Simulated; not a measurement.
The system is LaAg.

```
La Ag
1.0
     3.76000    0.00000    0.00000
     0.00000    3.76000    0.00000
     0.00000    0.00000    3.76000
La Ag
1 1
Direct
  0.50000 0.50000 0.50000
  0.00000 0.00000 0.00000
```

- Program: an electronic-structure code
- Task: single point
- Functional: PBE
- Potentials or basis: built-in PAW
- Cutoff: 420 eV (not typed: the program's choice for these potentials)
- k mesh: 7 × 7 × 7
- Occupations: fermi-dirac, width 0.05 eV
- Spin: no spin polarisation

On this cell: pressure 3.1 GPa; largest force zero by symmetry; band gap on the k mesh none (metal or under the smearing width).

The same run follows on a disturbed copy (atoms moved at random, drawn with an rms of 0.05 Å):

```
CELL_PARAMETERS angstrom
3.76000 0.00000 0.00000
0.00000 3.76000 0.00000
0.00000 0.00000 3.76000
ATOMIC_POSITIONS crystal
La 0.49446 0.48758 0.49158
Ag 0.00205 0.00561 0.00490
```

What changes?

The energy (extrapolated to zero smearing) moves by +5.0 meV/atom; pressure 3.2 GPa; largest force 0.225 eV/Å; band gap on the k mesh none (metal or under the smearing width).

Forces in eV/Å, atoms in the order of the input:
```
La   0.073  0.171  0.127
Ag  -0.073 -0.171 -0.127
```

Stress tensor (GPa, compression positive):
```
3.27 0.05 0.04
0.05 3.23 0.09
0.04 0.09 3.25
```

Of two timed runs behind this (PBE single point; inputs of 2 atoms), the shorter needed 1.3 s of wall time and the longer 12 s, on 2 threads of Intel Xeon at 2.7 GHz. Launch command: `dft run input.yaml --threads 2 --pin off --max-ram 5120MiB --backend cpu --events-out ev --progress --plain --runs-dir out`. The hosts were shared, and the program was a development build.
